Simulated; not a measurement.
# Nb3Si (Pm-3m): a series of runs

One crystal, Nb3Si, is run at these levels: LDA; tasks: single point, equation of state.

All numbers are computed with an electronic-structure code; they aren't measurements. Logs are shortened: lines on timing, memory, paths and dates and some standing lists are left out, and cuts for length are marked.

## Step 1: The structure

It takes space group Pm-3m (No. 221, cubic). The conventional cell has a = 4.220 Å, b = 4.220 Å, c = 4.220 Å, α = 90.00°, β = 90.00°, γ = 90.00°. Nb (site symmetry 4/mmm) is surrounded by 8 Nb at 2.98 Å and 4 Si at 2.98 Å. Si (site symmetry m-3m) is surrounded by 12 Nb at 2.98 Å.

## Step 2: Single point, LDA, 17.66 Å³/atom (volume scaled by 0.94)

Input file input.yaml:

```yaml
crystal:
  lattice:
    - [4.1338533788, 0.0, 0.0]
    - [0.0, 4.1338533788, 0.0]
    - [0.0, 0.0, 4.1338533788]
  atoms:
    - { symbol: Nb, position: [0.5, 0.5, 0.0] }
    - { symbol: Nb, position: [0.5, 0.0, 0.5] }
    - { symbol: Nb, position: [0.0, 0.5, 0.5] }
    - { symbol: Si, position: [0.0, 0.0, 0.0] }
hamiltonian:
  xc: lda
  pseudopotentials: { kind: paw }
kpoints:
  mp_grid: { grid: [6, 6, 6] }
scf:
  occupations: { method: fermi_dirac, width: 0.05 }
output:
  forces: true
  stress: true
  eigenvalues: true
```

Potentials or basis: built-in PAW.

Launch:

```sh
$ dft run input.yaml --threads 2 --pin off --max-ram 5632MiB --backend cpu --events-out ev --progress --plain --runs-dir out
```

What it wrote:

```text
Warning: RAYON_NUM_THREADS=2 ignored (pool sized by the plan → 2); use --threads N
Engine: dft, x86_64-unknown-linux-gnu
Pseudopotentials: kind: paw
Pseudopotential: Nb, paw, valence charge 13, recommended cutoff 420 eV (normal), Nb.paw
Pseudopotential: Si, paw, valence charge 4, recommended cutoff 420 eV (normal), Si.paw
Functional definition: SPW92
  exchange = slater_x
  correlation = pw_c
Crystal: 4 atoms, lattice volume = 70.642 Å³
Basis set: ecut = 420 eV, 1357 PW (Γ)
Bands: 26, of which v1, the nominal top of the filled ones, is band 22 counted from 1 (21 counted from 0)
Symmetry: 48 space group operations
Space group: Pm-3m (ITA 221), of the structure as read, at distance tolerance 4.1e-5 Å
k-points: 20 of 216
Non-local potential: Nb, projectors of the file, l = 0: 3, l = 1: 2, l = 2: 2, l = 3: 1
Non-local potential: Si, projectors of the file, l = 0: 2, l = 1: 2, l = 2: 2
PAW form: soft (Blöchl's): semilocal exchange-correlation on the pseudo side does not see the compensation charge
PAW frozen core: Nb, regenerated for the run's functional, and the local potential with it (the file was generated under x = pbe(κ = 0.804, μ = 0.2195149727645171), c = pbe(β = 0.06672455060314922))
PAW frozen core: Si, regenerated for the run's functional, and the local potential with it (the file was generated under x = pbe(κ = 0.804, μ = 0.2195149727645171), c = pbe(β = 0.06672455060314922))
PAW one-centre angular grid: Nb, 590 points (default); XC on 64 Gauss nodes
PAW one-centre angular grid: Si, 110 points (default); XC on 64 Gauss nodes
Initial density: superposition of atomic densities (neutral atoms: chi_scale 0, normalization atom), corrected by the library's trained network
Initial wavefunctions: pseudopotential atomic-orbital guess
Functional: x = slater, c = lda
SCF iter   1: F=—  HF=-13937.161671 eV  |F-HF|=—  |Δ(HF+E_count)|=         —  Δρ=7.16e-3  dr2=3.08e-2  ethr=1.77e-3  ⟨swp⟩=5.3  Hψ=2180  notcnv=0
preconditioner: auto → Kerker (q_TF=auto, 2.512 Å⁻¹)  [metal: Δε(μ)=0.080 eV  Ē_g=4.226 eV  σ=0.050 eV  W_gap=0.37  n_scr=18 (ndim 8)  ℏωp=19.3 eV  f_vac=0.000  D(μ)=4.57/eV (n_scr^D=56)]
SCF iter   2: F=—  HF=-13937.154306 eV  |F-HF|=—  |Δ(HF+E_count)|=   7.36e-3  Δρ=3.86e-3  dr2=1.05e-2  ethr=7.17e-5  ⟨swp⟩=1.4  Hψ=700  notcnv=0
SCF iter   3: F=—  HF=-13937.151121 eV  |F-HF|=—  |Δ(HF+E_count)|=   3.19e-3  Δρ=5.03e-4  dr2=1.96e-4  ethr=2.44e-5  ⟨swp⟩=2.0  Hψ=724  notcnv=0
SCF iter   4: F=—  HF=-13937.151043 eV  |F-HF|=—  |Δ(HF+E_count)|=   7.80e-5  Δρ=7.45e-5  dr2=4.45e-6  ethr=4.55e-7  ⟨swp⟩=2.4  Hψ=748  notcnv=0
SCF iter   5: F=—  HF=-13937.151043 eV  |F-HF|=—  |Δ(HF+E_count)|=   3.57e-7  Δρ=1.67e-5  dr2=1.50e-7  ethr=1.04e-8  ⟨swp⟩=2.0  Hψ=633  notcnv=0
SCF iter   6: F=-13937.151043 eV  HF=-13937.151043 eV  |F-HF|=2.23e-9  |Δ(HF+E_count)|=   2.12e-8  Δρ=2.59e-6  dr2=3.88e-9  ethr=2.33e-10  ⟨swp⟩=4.8  Hψ=1809  notcnv=0
SCF 1 converged in 6 iterations: F = -13937.151043 eV  dr2 = 3.88e-9
SCF converged after 6 iterations
Free energy (F): -13937.151043 eV
Harris-Foulkes:  -13937.151043 eV  (|F-HF|=2.23e-9)
Internal energy: -13937.109537 eV  (E = F + TS)
E sigma→0 (E₀):  -13937.130290 eV
Entropy (-TS):   -0.041507 eV (-10.377 meV/atom)
Fermi energy:    15.563710 eV
--- Per-component energies (eV) ---
  E_band       = -258.421524
  E_kinetic    = 1222.239222
  E_local      = -2482.842001  (includes V_loc(G=0)·N_el)
  E_nonlocal   = 398.908839
  E_hartree    = 811.023700
  E_xc         = -576.699811
  E_vxc        = -683.331356  (∫ρ·V_xc dr)
  E_paw        = -9381.310601  (= ΣΔE_a)
  E_vpaw       = -335.445052  (= ΣTr[D̂ρ^β])
  E_aug_tail   = 0.000024  (compensation charges beyond the density's cutoff)
  E_ewald      = -3929.790321
  E_core_change = 1.361414  (= ΣΔE_core)
  E_smearing   = -0.041507  (= −TS)
  E_closure    = 0.000000  (closes the sum)
  Σ components = -13937.151043   (vs F -13937.151043, Δ=0.00e0)
--- Forces (eV/Å), atoms counted from 1 ---
  atom   1  Nb    -0.00000000     0.00000000     0.00000000
  atom   2  Nb     0.00000000    -0.00000000    -0.00000000
  atom   3  Nb     0.00000000    -0.00000000     0.00000000
  atom   4  Si    -0.00000000     0.00000000     0.00000000
  max |Σ_I F_I| component: 3.78e-29 eV/Å
--- Stress (GPa, compression-positive) ---
      -15.806752      -0.000000       0.000000
       -0.000000     -15.806752       0.000000
       -0.000000       0.000000     -15.806752
  P = ⅓ Tr σ = -15.8068 GPa (-158.068 kbar)
--- Band table (eV; the first three rows and the last of 20) ---
  k-point 0: bands = ["-38.9839", "-38.7359", "-38.7359", "-15.4767", "-15.4767", "-15.4767", "-14.9078", "-14.9078", "-14.9078", "-14.5116", "-14.5116", "-14.5116", "6.2388", "10.9249", "12.5798", "12.5798", "12.9063", "12.9063", "12.9063", "15.2828", "15.2828", "15.2828", "17.0267", "17.0267", "17.0267", "19.2049"]
  k-point 1: bands = ["-38.9694", "-38.7507", "-38.7357", "-15.4410", "-15.4410", "-15.4231", "-14.9213", "-14.9213", "-14.9139", "-14.5837", "-14.5377", "-14.5377", "6.4936", "11.1846", "12.1924", "12.9077", "12.9197", "12.9197", "13.0361", "15.0634", "15.0634", "15.1191", "16.7282", "17.6934", "17.6934", "18.7217"]
  k-point 2: bands = ["-38.9318", "-38.7886", "-38.7353", "-15.3536", "-15.3536", "-15.2743", "-14.9650", "-14.9650", "-14.9263", "-14.7694", "-14.5896", "-14.5896", "7.1469", "10.9462", "12.0553", "12.8550", "12.8550", "13.3586", "13.7605", "15.2001", "15.2001", "15.4168", "16.0959", "17.5689", "17.8836", "17.8836"]
  k-point 19: bands = ["-38.8168", "-38.8168", "-38.8168", "-15.7557", "-15.4384", "-15.4384", "-15.4384", "-14.5859", "-14.5859", "-14.5859", "-14.5016", "-14.5016", "7.4171", "12.4436", "12.4436", "12.4436", "13.6617", "13.6617", "13.6617", "15.4785", "15.4785", "15.4785", "16.8283", "16.8283", "16.8283", "17.4716"]
```

Wall time 1.7 s (2 threads of Intel Xeon at 2.70GHz, shared host); peak memory 0.36 GiB.

What came out:

| Property | Result |
| --- | --- |
| Free energy | -13937.1510 eV |
| Pressure | -15.8 GPa |
| Band gap on the k mesh | none (metal or under the smearing width) |

Caveat: the PAW data sets come from PBE, with cores solved anew for the run's functional, which leaves a small shift of forces and pressure.

## Step 3: Single point, LDA, 18.04 Å³/atom (volume scaled by 0.96)

Changes to input.yaml since step 2:

```diff
@@ -2,5 +2,5 @@
   lattice:
-    - [4.1338533788, 0.0, 0.0]
-    - [0.0, 4.1338533788, 0.0]
-    - [0.0, 0.0, 4.1338533788]
+    - [4.1629659815, 0.0, 0.0]
+    - [0.0, 4.1629659815, 0.0]
+    - [0.0, 0.0, 4.1629659815]
   atoms:
@@ -21 +21,5 @@
   eigenvalues: true
+  write_density: true
+  write_potential: true
+  elf: true
+  volumetric_format: npy
```

Potentials or basis: built-in PAW.

Launch:

```sh
$ dft run input.yaml --threads 2 --pin off --max-ram 5632MiB --backend cpu --events-out ev --progress --plain --runs-dir out
```

Run time: 1.7 s. Hardware: 2 threads of Intel Xeon at 2.70GHz, shared host; peak memory 0.37 GiB.

The run converged. Its results:

```
Free energy            : -13936.9901 eV
Pressure               : -18.4 GPa
Band gap on the k mesh : none (metal or under the smearing width)
```

Caveat: the PAW data sets come from PBE, with cores solved anew for the run's functional, which leaves a small shift of forces and pressure.

## Step 4: Single point, LDA, 18.41 Å³/atom (volume scaled by 0.98)

Changes to input.yaml since step 3:

```diff
@@ -2,5 +2,5 @@
   lattice:
-    - [4.1629659815, 0.0, 0.0]
-    - [0.0, 4.1629659815, 0.0]
-    - [0.0, 0.0, 4.1629659815]
+    - [4.191676999, 0.0, 0.0]
+    - [0.0, 4.191676999, 0.0]
+    - [0.0, 0.0, 4.191676999]
   atoms:
@@ -21,5 +21 @@
   eigenvalues: true
-  write_density: true
-  write_potential: true
-  elf: true
-  volumetric_format: npy
```

Launch:

```sh
$ dft run input.yaml --threads 2 --pin off --max-ram 5632MiB --backend cpu --events-out ev --progress --plain --runs-dir out
```

It took 1.2 s on 2 threads of Intel Xeon at 2.70GHz, shared host; peak memory 0.36 GiB.

It converged, with:

- Free energy: -13936.8059 eV
- Pressure: -20.8 GPa
- Band gap on the k mesh: none (metal or under the smearing width)

Caveat: the PAW data sets come from PBE, with cores solved anew for the run's functional, which leaves a small shift of forces and pressure.

## Step 5: Single point, LDA, 18.79 Å³/atom

Changes to input.yaml since step 4:

```diff
@@ -2,5 +2,5 @@
   lattice:
-    - [4.191676999, 0.0, 0.0]
-    - [0.0, 4.191676999, 0.0]
-    - [0.0, 0.0, 4.191676999]
+    - [4.22, 0.0, 0.0]
+    - [0.0, 4.22, 0.0]
+    - [0.0, 0.0, 4.22]
   atoms:
```

Launch:

```sh
$ dft run input.yaml --threads 2 --pin off --max-ram 5632MiB --backend cpu --events-out ev --progress --plain --runs-dir out
```

It took 1.8 s on 2 threads of Intel Xeon at 2.70GHz, shared host; peak memory 0.36 GiB.

It converged, with:

```yaml
Free_energy: -13936.6011 eV
Pressure: -22.9 GPa
Band_gap_on_the_k_mesh: none (metal or under the smearing width)
```

Caveat: the PAW data sets come from PBE, with cores solved anew for the run's functional, which leaves a small shift of forces and pressure.

## Step 6: Single point, LDA, 19.16 Å³/atom (volume scaled by 1.02)

Changes to input.yaml since step 5:

```diff
@@ -2,5 +2,5 @@
   lattice:
-    - [4.22, 0.0, 0.0]
-    - [0.0, 4.22, 0.0]
-    - [0.0, 0.0, 4.22]
+    - [4.2479478343, 0.0, 0.0]
+    - [0.0, 4.2479478343, 0.0]
+    - [0.0, 0.0, 4.2479478343]
   atoms:
@@ -21 +21,5 @@
   eigenvalues: true
+  write_density: true
+  write_potential: true
+  elf: true
+  volumetric_format: npy
```

Potentials or basis: built-in PAW.

Launch:

```sh
$ dft run input.yaml --threads 2 --pin off --max-ram 5632MiB --backend cpu --events-out ev --progress --plain --runs-dir out
```

It took 2.4 s on 2 threads of Intel Xeon at 2.70GHz, shared host; peak memory 0.37 GiB.

It converged, with:

| Quantity | Value |
| --- | --- |
| Free energy | -13936.3779 eV |
| Pressure | -24.7 GPa |
| Band gap on the k mesh | none (metal or under the smearing width) |

Caveat: the PAW data sets come from PBE, with cores solved anew for the run's functional, which leaves a small shift of forces and pressure.

## Step 7: Single point, LDA, 19.54 Å³/atom (volume scaled by 1.04)

Changes to input.yaml since step 6:

```diff
@@ -2,5 +2,5 @@
   lattice:
-    - [4.2479478343, 0.0, 0.0]
-    - [0.0, 4.2479478343, 0.0]
-    - [0.0, 0.0, 4.2479478343]
+    - [4.2755326841, 0.0, 0.0]
+    - [0.0, 4.2755326841, 0.0]
+    - [0.0, 0.0, 4.2755326841]
   atoms:
@@ -21,5 +21 @@
   eigenvalues: true
-  write_density: true
-  write_potential: true
-  elf: true
-  volumetric_format: npy
```

Launch:

```sh
$ dft run input.yaml --threads 2 --pin off --max-ram 5632MiB --backend cpu --events-out ev --progress --plain --runs-dir out
```

Wall time 1.5 s (2 threads of Intel Xeon at 2.70GHz, shared host); peak memory 0.36 GiB.

Results (log left out):

```yaml
Free_energy: -13936.1387 eV
Pressure: -26.3 GPa
Band_gap_on_the_k_mesh: none (metal or under the smearing width)
```

Caveat: the PAW data sets come from PBE, with cores solved anew for the run's functional, which leaves a small shift of forces and pressure.

## Step 8: Single point, LDA, 19.92 Å³/atom (volume scaled by 1.06)

Changes to input.yaml since step 7:

```diff
@@ -2,5 +2,5 @@
   lattice:
-    - [4.2755326841, 0.0, 0.0]
-    - [0.0, 4.2755326841, 0.0]
-    - [0.0, 0.0, 4.2755326841]
+    - [4.3027661106, 0.0, 0.0]
+    - [0.0, 4.3027661106, 0.0]
+    - [0.0, 0.0, 4.3027661106]
   atoms:
```

Launch:

```sh
$ dft run input.yaml --threads 2 --pin off --max-ram 5632MiB --backend cpu --events-out ev --progress --plain --runs-dir out
```

Wall time 1.4 s (2 threads of Intel Xeon at 2.70GHz, shared host); peak memory 0.37 GiB.

The run converged. Its results:

| Quantity | Value |
| --- | --- |
| Free energy | -13935.8853 eV |
| Pressure | -27.7 GPa |
| Band gap on the k mesh | none (metal or under the smearing width) |

Caveat: the PAW data sets come from PBE, with cores solved anew for the run's functional, which leaves a small shift of forces and pressure.

## Step 9: Equation of state, LDA

Potentials or basis: built-in PAW.

This step only gathers the single runs of the series.

Results:

* Equilibrium volume: 16.05 Å³/atom (rough: see the caveat)
* Bulk modulus: 202 GPa (rough)

Energy against volume, from the lowest point:
```tsv
volume (Å³/atom)	energy (meV/atom)
17.661	0.00
18.036	40.22
18.412	86.28
18.788	137.49
19.164	193.28
19.539	253.08
19.915	316.43
```

Caveat: the minimum lies near or beyond the end of the volumes run.
